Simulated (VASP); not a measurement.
## CdAg under changes of volume

One of the cells (19.287 Å³/atom); the others are scaled copies at fixed shape and fractional positions:

```xyz
2
Lattice="1.5207 0.8780 4.8151 -1.5207 0.8780 4.8151 0.0000 -1.7560 4.8151" Properties=species:S:1:pos:R:3 pbc="T T T"
Cd    0.0000    0.0000    7.2226
Ag    0.0000    0.0000    0.0000
```

The cell comes from a database or a generator and needn't be the stable form of this composition.

```yaml
Program: VASP 6.6.1
Functional: PBE
Potentials_or_basis: VASP PAW PBE potentials, release 64 (Cd, Ag)
Cutoff: 520 eV
k_mesh: 10 × 10 × 10
Occupations: fermi-dirac, width 0.05 eV
Spin: no spin polarisation
```

```csv
volume (Å³/atom),energy over the lowest point (meV/atom),pressure (GPa)
17.774,47.44,9.2
18.152,?,?
18.530,15.05,4.7
19.287,1.27,1.2
19.665,0.00,-0.2
20.043,1.87,-1.4
```

Q: What does the run at 18.152 Å³/atom give?

A: Energy over the lowest point 28.61 meV/atom; pressure 6.8 GPa.

Worked out: A Birch-Murnaghan fit of order 3 (a polynomial in V^(-2/3)) to the other rows has its minimum at 19.62 Å³/atom with B0 = V·E''(V) = 70 GPa and B' = 5.8 at fixed shape and positions, which overstates the stiffness. It gives 28.61 meV/atom at 18.152 Å³/atom, against the run's 28.61, and -dE/dV = 6.8 GPa, against 6.8.

Energies are extrapolated to zero smearing.

Time and hardware: 6 timed runs behind this (PBE equation of state; inputs of 2 atoms) took 68 to 89 s of wall time each (median 81 s), on one MPI rank of Intel Xeon Platinum 8559C (Emerald Rapids). Launch command: `mpirun -np 1 vasp_std > vasp.out`. The hosts were shared with other jobs, which can slow a run.
